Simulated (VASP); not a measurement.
Input of a VASP 6.6.1 run:

File INCAR:

```
PREC = Accurate ; ENCUT = 600
EDIFF = 1E-7 ; ISMEAR = -1
SIGMA = 0.05 ; LREAL = F
LASPH = T ; NELM = 60
ALGO = Normal ; ISIF = 3
LWAVE = F ; LCHARG = F
METAGGA = RTPSS ; LMIXTAU = T
IBRION = 2 ; NSW = 40
EDIFFG = -0.01
```

KPOINTS

```
regular mesh
0
Gamma
  8 8 4
```

File POSCAR:

```
GaAs
1.0
    3.9935904432      0.0000000000      0.0000000000
   -1.9967952216      3.4585507761      0.0000000000
    0.0000000000      0.0000000000      6.5861091900
As Ga
2 2
Direct
    0.6666666667      0.3333333333      0.8740159000
    0.3333333333      0.6666666667      0.3740159000
    0.6666666667      0.3333333333      0.4999841000
    0.3333333333      0.6666666667      0.9999841000
```

Potentials or basis: VASP PAW PBE potentials, release 64 (As, Ga_d).

The run is started by

```console
$ cat potpaw_PBE.64/As/POTCAR potpaw_PBE.64/Ga_d/POTCAR > POTCAR
$ mpirun -np 1 vasp_std > vasp.out
```

Question: What does it give for the space group after relaxing (to 0.05 Å)?

Answer: P6_3mc (No. 186).

Question: Estimate the band gap on the k mesh.

Answer: 0.69 eV, direct.

Question: Predict the relaxed volume.

Answer: 22.69 Å³/atom.

Question: Predict the relaxed cell.

Answer: a = 3.993 Å, b = 3.993 Å, c = 6.575 Å, α = 90.00°, β = 90.00°, γ = 120.00°.

Forces on the atoms (eV/Å):
```
As   0.000  0.000  0.010
As   0.000  0.000  0.010
Ga   0.000  0.000 -0.010
Ga   0.000  0.000 -0.010
```

Caveat: the PAW data sets were made with another functional, which shifts forces and pressure a little. A k mesh can miss the band edges.

The revTPSS cell relaxation behind this (4 atoms in its input) needed 12 min on one MPI rank of AMD EPYC 7R13 (Zen 3). The host was shared, so the time is rough.
